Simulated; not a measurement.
# One relaxed cell of CaCl₂ at several levels

A database entry relaxed whole under r2SCAN at zero pressure (Pnnm, No. 58):

```
Ca Cl
1.0
     6.25172    0.00000    0.00000
     0.00000    6.48949    0.00000
     0.00000    0.00000    4.15310
Ca Cl
2 4
Direct
  0.00000 0.00000 0.00000
  0.50000 0.50000 0.50000
  0.27232 0.33236 0.00000
  0.72768 0.66764 0.00000
  0.77232 0.16764 0.50000
  0.22768 0.83236 0.50000
```

Its volume is 28.08 Å³ an atom, -0.0 % against the entry's 28.09, which is old or was flagged in a check.

Single points on this cell with plane-wave PAW DFT (r2SCAN 500 eV, hybrids 420 eV; fermi-dirac occupations of width 0.020 eV; no moments): r2SCAN on a 6×6×8 Γ-centred mesh; HSE06 on a 4×4×6 Γ-centred mesh; PBE0 on a 4×4×6 Γ-centred mesh.

Question: How do gap, pressure and charges move from level to level?

Answer: The runs give:

```csv
level,"gap (eV), or kind",pressure (GPa),Bader charge of Ca (e),Bader charge of Cl (e)
r2SCAN,6.02,0.0,+1.62,-0.81
HSE06,7.03,0.5,+1.63,-0.81
PBE0,7.78,0.4,+1.63,-0.81
```

Under r2SCAN the gap is 6.02 eV, over mesh and band path. HSE06 moves it by +1.01 eV and PBE0 by +1.76 eV; PBE0 keeps its exact exchange at long range, which widens the gap over HSE06's by 0.75 eV on their common mesh.

Caveats: the relaxation kept the start's symmetry; HSE06 is read on its mesh and at the zone's corners, PBE0 on its mesh alone; hybrid pressures are good to a few tenths of a GPa; pressure is positive in compression.

Cost: 4 timed runs behind this (inputs of 6 atoms) took 49 s to 4.4 min of wall time each, on 2 threads of Arm Neoverse V2. Launch command: `dft run input.yaml --threads 2 --pin off --max-ram 5632MiB --backend cpu --events-out ev --progress --plain --runs-dir out`. The hosts were shared, so the times are rough. The program was a development build.
